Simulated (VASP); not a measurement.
# What a denser k mesh costs: projections on local functions

VASP 6.6.1. In each row only this setting changes. Both runs of a row used the same kind of processor and as many cores (2 or 4) on a shared host; rows can differ in both.

| Material | Functional | Atoms | k mesh, loosest | Irreducible k points | Time (s) | k mesh, tightest | Irreducible k points | Time (s) | Ratio |
|---|---|---|---|---|---|---|---|---|---|
| GaAs (F-43m) | PBE | 2 | 3 × 3 × 3 | 4 | 9.2 | 9 × 9 × 9 | 35 | 24 | 2.6 |
| CdTe (F-43m) | PBE | 2 | 3 × 3 × 3 | 4 | 7.6 | 8 × 8 × 8 | 29 | 24 | 3.2 |
| BAs (F-43m) | PBEsol | 2 | 3 × 3 × 3 | 4 | 7.7 | 11 × 11 × 11 | 56 | 26 | 3.4 |
| InP (F-43m) | PBE | 2 | 3 × 3 × 3 | 4 | 6.1 | 11 × 11 × 11 | 56 | 26 | 4.3 |
| PbS (Fm-3m) | PBE | 2 | 3 × 3 × 3 | 4 | 9.0 | 11 × 11 × 11 | 56 | 44 | 4.8 |
| GaP (F-43m) | PBEsol | 2 | 4 × 4 × 4 | 8 | 19 | 9 × 9 × 9 | 35 | 46 | 2.4 |
| AgCl (Fm-3m) | LDA | 2 | 3 × 3 × 3 | 4 | 8.2 | 10 × 10 × 10 | 47 | 52 | 6.3 |
| CdS (P6_3mc) | LDA | 4 | 3 × 3 × 2 | 6 | 14 | 11 × 11 × 6 | 64 | 99 | 7.1 |

The tightest run takes 2.4 to 7.1 times as long as the loosest, 3.8 times in the median. These times include fixed costs, such as the start and steps that the setting doesn't touch.
